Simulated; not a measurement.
## ZrO2: equation of state with SVWN5

Crystal: ZrO2.

```xyz
12
Lattice="5.1487 0.0000 0.0000 0.0000 5.2023 0.0000 -0.8478 0.0000 5.2552" Properties=species:S:1:pos:R:3 pbc="T T T"
Zr    0.8210    2.3946    3.7259
Zr    3.0560    4.9958    4.1568
Zr    3.4799    2.8077    1.5293
Zr    1.2449    0.2065    1.0983
O    -0.3601    0.8766    4.4474
O     4.2372    3.4777    3.4353
O     4.6611    4.3257    0.8077
O     0.0637    1.7246    1.8199
O     1.4816    3.8710    5.1459
O     2.3954    1.2699    2.7369
O     2.8193    1.3313    0.1093
O     1.9055    3.9324    2.5183
```

- Program: an electronic-structure code
- Task: equation of state
- Functional: SVWN5
- Potentials or basis: built-in PAW
- Cutoff: 420 eV
- Density cutoff: 1680 eV
- k mesh: 5 × 5 × 5
- Occupations: fermi-dirac, width 0.05 eV
- Spin: no spin polarisation

The equilibrium volume is 11.39 Å³/atom and the bulk modulus at fixed shape and positions is 255 GPa. The pressure derivative of the bulk modulus is 4.2.

Energy against volume, from the lowest point:
```tsv
volume (Å³/atom)	energy (meV/atom)
11.026	8.72
11.261	0.27
11.495	0.00
11.730	7.00
11.965	20.59
12.199	40.10
12.434	64.87
```

All runs of the series together: 61 s on 2 threads of Arm Neoverse V2 (shared host).

Caveat: the cell was scaled at fixed shape and fractional positions, which overstates the stiffness of a crystal with free parameters, most of all of layers and chains.
